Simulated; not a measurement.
**Structures of GeS: which is lowest?**

Plane-wave DFT with scalar-relativistic PAW potentials, cutoff 420 eV, Γ-centred meshes chosen by cell and gap, Gaussian smearing with energies taken to zero width. Every cell was relaxed (cell and atoms) in a run of its own, within the symmetry of its start. Functional: PBEsol.

Relaxed structures (starts from databases or built by putting these elements on another compound's sites):
A. F-43m, 2 atoms in the computed cell, a = 5.987 Å; sites (symmetry × multiplicity) Ge -43m × 4, S -43m × 4; start: built
B. Pnma, 8 atoms in the computed cell, a = 10.298 Å, b = 3.663 Å, c = 4.149 Å; sites (symmetry × multiplicity) Ge .m. × 4, S .m. × 4; start: database
C. Cmcm, 4 atoms in the computed cell, a = 3.812 Å, b = 10.551 Å, c = 3.795 Å; sites (symmetry × multiplicity) Ge m2m × 4, S m2m × 4; start: database

Q: Rank them by energy. Could pressure change the order?

A:
```csv
structure,group,E − E(lowest) (meV/atom),V (Å³/atom),gap on mesh (eV)
B,Pnma,0.0,19.57,0.92
C,Cmcm,32,19.08,0.19
A,F-43m,391,26.83,0.00
```

B is lowest, 32 meV/atom under C. The two lowest differ in volume by under 3 %, too little for a first-order estimate of what pressure does to that pair (other pairs aren't weighed here); with rigid cells even 3 % in favour of the higher one would need about 9 GPa. Other structures may lie lower than all of these, and vibrations aren't counted.

Timing: 3 timed runs behind this (PBEsol cell relaxation; inputs of 2 to 8 atoms) took 16 to 74 s of wall time each, on 1 to 2 threads of Arm Neoverse V1 or Intel Xeon Platinum 8259CL (Skylake/Cascade Lake). Launch command of the longest: `dft run input.yaml --threads 2 --pin off --max-ram 5120MiB --backend cpu --events-out ev --progress --plain --runs-dir out`. The hosts were shared with other jobs. The program was a development build.
